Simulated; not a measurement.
HfC:

```
Hf C
1.0
     3.34287    0.00000    0.00000
    -1.67143    2.89501    0.00000
     0.00000    0.00000    5.20271
Hf C
2 2
Direct
  0.33333 0.66667 0.25000
  0.66667 0.33333 0.75000
  0.00000 0.00000 0.50000
  0.00000 0.00000 0.00000
```

The cell comes from a database or a generator and needn't be the stable form of this composition.

Base run:

| Quantity | Value |
| --- | --- |
| Program | unnamed code |
| Functional | PBEsol |
| Potentials or basis | all-electron LAPW, scalar-relativistic |
| Cutoff | 278 eV |
| Density cutoff | 1110 eV |
| Basis error allowed | 0.002 eV/atom |
| k mesh | 9 × 9 × 5 |
| Occupations | fermi-dirac, width 0.05 eV |
| Spin | no spin polarisation |

Its results: pressure -7.3 GPa.

Question: The run is repeated on the same cell with these changes: functional from PBEsol to r2SCAN. What comes out?

Answer: Pressure -2.7 GPa.

Not every run made on this cell is shown here.

Wall times with 4 atoms in the input: PBEsol band structure, 18 s; r2SCAN band structure, 22 s. They ran on 2 threads of Arm Neoverse V2. Each time covers all that its run computed. The hosts were shared, and the program was a development build.
